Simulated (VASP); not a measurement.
Set up this calculation in VASP 6.6.1, as the native input.

```yaml
Task: relaxation of cell and atoms
Functional: revPBE
Potentials_or_basis: VASP PAW PBE potentials, release 64 (Lu, H)
Cutoff: 600 eV
k_mesh: 6 × 6 × 6
Occupations: fermi-dirac, width 0.15 eV
Spin: no spin polarisation
Dipole_correction: no
Further_INCAR_settings: ALGO = Normal; EDIFF = 1e-06; IBRION = 2; EDIFFG = -0.01; NSW = 80; ISIF = 3
```

The structure of LuH2 lies in POSCAR:

```
LuH2
1.0
    0.0000000000      2.5165000000      2.5165000000
    2.5165000000      0.0000000000      2.5165000000
    2.5165000000      2.5165000000      0.0000000000
Lu H
1 2
Direct
    0.0000000000      0.0000000000      0.0000000000
    0.2500000000      0.2500000000      0.2500000000
    0.7500000000      0.7500000000      0.7500000000
```

The input as run:

INCAR

```
  ALGO = Normal
  EDIFF = 1E-6
  EDIFFG = -0.01
  ENCUT = 600
  GGA = RE
  IBRION = 2
  ISIF = 3
  ISMEAR = -1
  LASPH = T
  LCHARG = F
  LREAL = F
  LWAVE = F
  NELM = 100
  NSW = 80
  PREC = Accurate
  SIGMA = 0.15
```

KPOINTS

```
k-points
0
Gamma
  6 6 6
```

Potentials or basis: VASP PAW PBE potentials, release 64 (Lu, H).

Command:

```sh
$ cat potpaw_PBE.64/Lu/POTCAR potpaw_PBE.64/H/POTCAR > POTCAR
$ mpirun -np 1 vasp_std > vasp.out
```

Results of the run:

The relaxed volume is 10.82 Å³/atom, the relaxed cell is a = 3.581 Å, b = 3.581 Å, c = 3.581 Å, α = 60.00°, β = 60.00°, γ = 60.00° and the space group after relaxing (to 0.05 Å) is Fm-3m (No. 225). The energy gained by relaxing is 0.8 meV/atom, the ionic steps are 3 and the pressure after relaxing is -0.1 GPa. The band gap on the k mesh is none (metal or under the smearing width).

Caveat: the k mesh is coarse (spacing up to 0.36 Å⁻¹), so the values aren't converged; the PAW data sets were made with another functional, which shifts forces and pressure a little.

Run time: 18 s on 1 thread of Intel(R) Xeon(R) 6975P-C (Granite Rapids) (shared host), peak memory 0.17 GiB.
